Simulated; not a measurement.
Runs of the program on P. The structure is orthorhombic, space group Cmce (No. 64). The conventional cell has a = 3.295 Å, b = 10.930 Å, c = 4.544 Å, α = 90.00°, β = 90.00°, γ = 90.00°. Around P (site symmetry m) lie 3 P at 2.20 to 2.25 Å.

```tsv
task	level	potentials or basis	spin	cell	k mesh	cutoff (eV)	smearing	sphere radius (all atoms)	moments locked	basis error allowed	other keys	mesh quality	gap on the mesh (eV)	pressure (GPa)	moment (μB)	largest force (eV/Å)
single point	PBE	all-electron LAPW, scalar-relativistic	off	as given	6 × 6 × 4	221	fermi-dirac 0.04 eV	-	-	0.002 eV/atom	-	not flagged	0.10	2.1	-	0.34
relaxation of the atoms	r2SCAN+D3(BJ)	all-electron LAPW, scalar-relativistic	off	atoms relaxed from: atoms moved at random	6 × 6 × 4	-	fermi-dirac 0.01 eV	0.946 Å	-	0.001 eV/atom	hamiltonian.pseudopotentials.lapw.muffin_tin_radii = 0.946	not flagged	0.22	-0.9	-	0.01
relaxation of cell and atoms	PBE	all-electron LAPW, point nuclei	collinear, ferromagnetic start, moments held on the sites	relaxed	8 × 8 × 6	-	fermi-dirac 0.025 eV	-	each atom's moment, at its start value	0.001 eV/atom	-	not flagged	-	-	2.40	-
single point	PBE	all-electron LAPW, scalar-relativistic	off	as given	5 × 5 × 4	207	fermi-dirac 0.04 eV	-	-	0.003 eV/atom	-	not flagged	0.44	2.1	-	0.33
band structure	PBEsol	all-electron LAPW, non-relativistic	collinear, ferromagnetic start, moments held on the sites	as given	8 × 8 × 6	274	methfessel-paxton 0.01 eV	-	each atom's moment, at its start value	0.0005 eV/atom	-	not flagged	-	-	2.27	(b)
density of states	LDA	all-electron PAW datasets made for the crystal	off	as given	8 × 8 × 6	240	fermi-dirac 0.05 eV	-	-	-	-	not flagged	0.02	-2.1	-	0.20
electrostatic potential	revPBE	all-electron PAW datasets made for the crystal	off	atoms moved at random, drawn with an rms of 0.15 Å	8 × 8 × 6	300	fermi-dirac 0.01 eV	-	-	-	-	not flagged	0.32	16.6	-	7.96
band structure	r2SCAN+D4	all-electron LAPW, scalar-relativistic	off	atoms moved at random, drawn with an rms of 0.02 Å	8 × 8 × 6	261	tetrahedron	-	-	0.001 eV/atom	-	not flagged	0.15	-0.3	-	0.65
single point	PBE	all-electron LAPW, scalar-relativistic	off	as given	4 × 4 × 3	221	fermi-dirac 0.03 eV	-	-	0.002 eV/atom	-	coarse	0.10	2.2	-	(a)
density of states	LDA	all-electron PAW datasets made for the crystal	off	as given	8 × 8 × 6	240	methfessel-paxton 0.01 eV	-	-	-	-	not flagged	0.02	-2.1	-	0.20
```

**Question.** Fill in the values left out.

**Answer.** (a) 0.31; (b) 0.62.

Caveats: some runs use coarse meshes; the SCF stop doesn't bound the stress (some runs); each atom's moment is held at its typed value, so this isn't a free magnetic state (some runs); an odd mesh through Γ misses points on the zone boundary, where band edges often lie (some runs); the program warned that the printed levels may be off, so bands, gaps and densities of states are rough (some runs); the dispersion damping was fitted for another functional or another form of the correction (some runs); with tetrahedron occupations forces and stress needn't match the slope of the energy (some runs).

The runs don't all hold the same shells in valence.

Cost: 9 of the runs behind this (inputs of 4 atoms) took 2.9 s to 15 min of wall time each (median 7.5 s), on 2 threads of Arm Neoverse V1 or Arm Neoverse V2. Among them: PBE single point (3 runs), 2.9 to 7.5 s each; r2SCAN+D4 band structure, 99 s; r2SCAN+D3(BJ) relaxation, 2.9 min; PBE cell relaxation, 15 min. Launch command of the longest: `dft run input.yaml --threads 2 --pin off --max-ram 6144MiB --backend cpu --events-out ev --progress --plain --runs-dir out`. This isn't a like-for-like benchmark. The hosts were shared with other jobs. The program was a development build.
